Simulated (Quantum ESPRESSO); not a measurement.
The system is MnSe.

```xyz
2
Lattice="0.0000 2.9100 2.9100 2.9100 0.0000 2.9100 2.9100 2.9100 0.0000" Properties=species:S:1:pos:R:3 pbc="T T T"
Se    4.3650    4.3650    4.3650
Mn    0.0000    0.0000    0.0000
```

* Program: Quantum ESPRESSO 7.5
* Task: single point
* Functional: PBE
* Potentials or basis: SSSP 1.3 efficiency PBE
* Cutoff: 884 eV
* Density cutoff: 10612 eV
* k mesh: 8 × 8 × 8
* Occupations: fermi-dirac, width 0.05 eV
* Spin: collinear spin, ferromagnetic start
* Starting moments: [0.0, 4.0] μB

On this cell: pressure 2.8 GPa; largest force zero by symmetry; net moment 4.89 μB per cell; site moments Se +0.09; Mn +4.21 μB; band gap on the k mesh none (metal or under the smearing width).

The same run follows on a disturbed copy (atoms moved at random, drawn with an rms of 0.05 Å):

```
Se Mn
1.0
     0.00000    2.91000    2.91000
     2.91000    0.00000    2.91000
     2.91000    2.91000    0.00000
Se Mn
1 1
Direct
  0.74046 0.76411 0.75328
  0.98277 0.00222 0.01638
```

What does the disturbed cell give?

The energy (extrapolated to zero smearing) moves by +4.9 meV/atom; pressure 2.9 GPa; largest force 0.329 eV/Å; net moment 4.89 μB per cell; site moments Se +0.08; Mn +4.18 μB; band gap on the k mesh none (metal or under the smearing width).

Forces on the atoms (eV/Å):
```
Se   0.037  0.091 -0.314
Mn  -0.037 -0.091  0.314
```

Stress tensor (GPa, compression positive):
```
 2.89  1.37 -0.39
 1.37  2.89 -0.13
-0.39 -0.13  2.78
```

Caveats: a cell with one magnetic atom can't hold antiferromagnetic order, which such compounds often take; semilocal functionals often make such compounds metallic where correlation or magnetic order opens a gap, which also shifts bond lengths.

Run times: of two timed runs behind this (PBE single point; inputs of 2 atoms), the shorter took 1.7 min of wall time and the longer 12 min, on 2 threads of AMD EPYC 9R45 (Zen 5). Launch command: `OMP_NUM_THREADS=2 pw.x -in pw.in > pw.out`. The hosts were shared, so the times are rough.
